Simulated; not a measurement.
A (100) slab of TiCo3 (Pm-3m (No. 221)), 8 planes, outer planes TiCo (top) and Co (bottom), with 16 atoms (Ti4Co12) in a surface cell of A = 12.994 Å², as cut from the bulk:

```xyz
16
Lattice="3.6047 0.0000 0.0000 0.0000 3.6047 0.0000 0.0000 0.0000 27.6166" Properties=species:S:1:pos:R:3 pbc="T T T"
Co    0.0000    1.8024    7.5000
Co    1.8024    0.0000    7.5000
Ti    0.0000    0.0000    9.3024
Co    1.8024    1.8024    9.3024
Co    0.0000    1.8024   11.1047
Co    1.8024    0.0000   11.1047
Ti    0.0000    0.0000   12.9071
Co    1.8024    1.8024   12.9071
Co    0.0000    1.8024   14.7095
Co    1.8024    0.0000   14.7095
Ti    0.0000    0.0000   16.5118
Co    1.8024    1.8024   16.5118
Co    0.0000    1.8024   18.3142
Co    1.8024    0.0000   18.3142
Ti    0.0000    0.0000   20.1166
Co    1.8024    1.8024   20.1166
```

These are results of DFT PBE, scalar-relativistic, plane waves, PAW, not measurements. Plane waves to 420 eV, a k mesh through Γ of 10×10×1 on the computed 16-atom cell and Gaussian smearing (0.10 eV); collinear spin. The cell repeats along c with a dipole correction in the vacuum.

Against the same 16 atoms in the bulk, the slab as cut lies 4.261 eV higher and the relaxed slab 4.175 eV higher.

Problem. Work out the surface energy before and after relaxation.

Solution. The slab has two faces, so γ = (E_slab − N·E_bulk)/(2A), the mean of both. As cut: 4.261/(2 × 12.994) = 0.1640 eV/Å², and 1 eV/Å² = 16.02 J/m², so γ = 2.63 J/m². Relaxed: 4.175/(2 × 12.994) = 0.1607 eV/Å² = 2.57 J/m². Relaxation recovers 2 % of the cost of cutting.

Problem. What is the ideal work of this cut, per area?

Solution. Griffith's ideal work is 2γ: 5.25 J/m² if the new faces stay rigid, 5.15 J/m² if they relax. One thickness was run, 8 planes, so γ can still shift with it.

Wall-clock times, where recorded: PBE cell relaxation (4 atoms), 2.1 min on one thread; PBE single point (2 runs, 4 to 16 atoms), 11 s to 4.6 min each on 4 threads; PBE relaxation (16 atoms), 15 min on 4 threads. They ran on AMD EPYC 7R43 (Zen 3). Launch command of the longest: `dft run input.yaml --threads 4 --pin off --max-ram 10240MiB --backend cpu --events-out ev --progress --plain --runs-dir out`. Each time covers all that its run computed. The hosts were shared, and the program was a development build.
